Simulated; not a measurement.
## What DFT gives for YBi$_{2}$IO$_{4}$

```
Bi Y I O
1.0
     3.86830    0.00000    0.00000
     0.00000    3.86830    0.00000
     0.00000    0.00000    9.47996
Bi Y I O
2 1 1 4
Direct
  0.50000 0.50000 0.74140
  0.50000 0.50000 0.25860
  0.00000 0.00000 0.00000
  0.00000 0.00000 0.50000
  0.50000 0.00000 0.85800
  0.00000 0.50000 0.85800
  0.50000 0.00000 0.14200
  0.00000 0.50000 0.14200
```

The numbers come from plane-wave PAW DFT: PBE, no spin polarisation, 420 eV, 7×7×3 Γ-centred k points, fermi-dirac occupations (width 0.1 eV). Nothing was relaxed.

- Charges: Bader charges in e: Y +2.22, Bi +1.73, I -0.60, O -1.27. In the mean Y gives up most and O takes most.
- Electronic structure: The gap is 1.58 eV, indirect (the least direct gap found is 2.04 eV).
- Band edges: Within 0.7 eV of the edges, the states project mainly on I p (44 %) and O p (43 %) below the gap and on Bi p (74 %) above it.
- Stress: The pressure is 6.3 GPa (compression positive), so with the atoms held at these fractions the cell would first expand.

Origin: a database entry at a rescaled volume. Caveats: no spin-orbit coupling, which can shift this gap by tenths of an eV.

Run time: the run behind this (8 atoms in its input) took 1.7 min (wall time) on one thread (processor not recorded). The program was a development build.
